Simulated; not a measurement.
# What DFT gives for CsAuSe

```
Cs Au Se
1.0
     3.57608    4.30477    0.00000
     3.57608   -4.30477    0.00000
     0.00000    0.00000   -6.84971
Cs Au Se
2 2 2
Direct
  0.37210 0.62790 0.75000
  0.62790 0.37210 0.25000
  0.00000 0.00000 0.00000
  0.00000 0.00000 0.50000
  0.80360 0.19640 0.75000
  0.19640 0.80360 0.25000
```

Level: r2SCAN, no spin polarisation; 500 eV; 5×5×4 Γ-centred mesh; fermi-dirac occupations (width 0.1 eV); the program, fixed geometry.

(1) Is the cell too large or too small?

(2) Give the Bader charges.

(3) What do density and ELF say about some of the short contacts?

(4) Metal or insulator? Give the gap.

Origin: a database entry at a rescaled volume. Caveats: no spin-orbit coupling, which can shift this gap by tenths of an eV.

Results:

(1) The pressure is 1.4 GPa (compression positive), so with the atoms held at these fractions the cell would first expand. The principal stresses 0.6, 1.8, 1.9 GPa differ, so its shape would change too.

(2) Bader charges in e: Cs +0.80, Au -0.18, Se -0.62. In the mean Cs gives up most and Se takes most.

(3) Au–Se at 2.41 Å: least valence density 0.66 e/Å³ and ELF 0.43 there. Cs–Se at 3.62 Å: least valence density 0.08 e/Å³ and ELF 0.07 there, a closed-shell (ionic or weak) contact. Cs–Au at 3.63 Å: least valence density 0.07 e/Å³ and ELF 0.05 there. Both are smooth PAW fields, read partly inside the augmentation spheres.

(4) The gap is 2.06 eV, indirect (the least direct gap found is 2.29 eV). A semilocal functional usually gives too small a gap.

Cost: the run behind this (6 atoms in its input) took 2 min (wall time) on one thread (processor not recorded). The program was a development build.
